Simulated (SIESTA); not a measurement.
Crystal: B2W.

```
W B
1.0
     3.02000    0.00000    0.00000
    -1.51000    2.61540    0.00000
     0.00000    0.00000    3.05000
W B
1 2
Direct
  0.00000 0.00000 0.00000
  0.66667 0.33333 0.50000
  0.33333 0.66667 0.50000
```

| Item | Value |
| --- | --- |
| Program | SIESTA 5.4.2 |
| Task | single point |
| Functional | PBE |
| Potentials or basis | PseudoDojo 0.4 standard (PBE files) |
| Basis | DZP (energy shift 0.003 Ry; two zetas on semicore shells) |
| Grid cutoff | 800 Ry |
| Energy shift | 0.003 Ry |
| k mesh | 10 × 10 × 9 |
| Occupations | fermi-dirac, width 0.05 eV |
| Spin | no spin polarisation |

On this cell: pressure 43.1 GPa; largest force under 0.003 eV/Å; band gap on the k mesh none (metal or under the smearing width).

The same run follows on a disturbed copy (atoms moved at random, drawn with an rms of 0.05 Å):

```
W B
1.0
     3.02000    0.00000    0.00000
    -1.51000    2.61540    0.00000
     0.00000    0.00000    3.05000
W B
1 2
Direct
  0.00077 0.00275 0.99415
  0.65802 0.32904 0.50565
  0.33901 0.68483 0.49488
```

What changes?

The energy (extrapolated to zero smearing) moves by +13.3 meV/atom; pressure 43.8 GPa; largest force 1.094 eV/Å; band gap on the k mesh none (metal or under the smearing width).

Forces on the atoms (eV/Å):
```
W   -0.090  0.034  0.395
B    0.176  0.994 -0.420
B   -0.086 -1.028  0.025
```

Stress tensor (GPa, compression positive):
```
39.11  0.04 -0.18
 0.04 39.23 -0.17
-0.18 -0.17 53.08
```

Caveats: short orbitals over semicore shells can move pressures by several GPa; the basis of atomic orbitals isn't converged, which shifts pressures, moduli and gaps; the pressure on the cell as given is tens of GPa (some runs).

Cost: of two timed runs behind this (PBE single point; inputs of 3 atoms), the shorter needed 3.3 min of wall time and the longer 3.5 min, on one thread of Arm Neoverse V1. Launch command of the longer: `siesta < B2W.fdf > B2W.out 2>&1`. The hosts were shared with other jobs, which can slow a run.
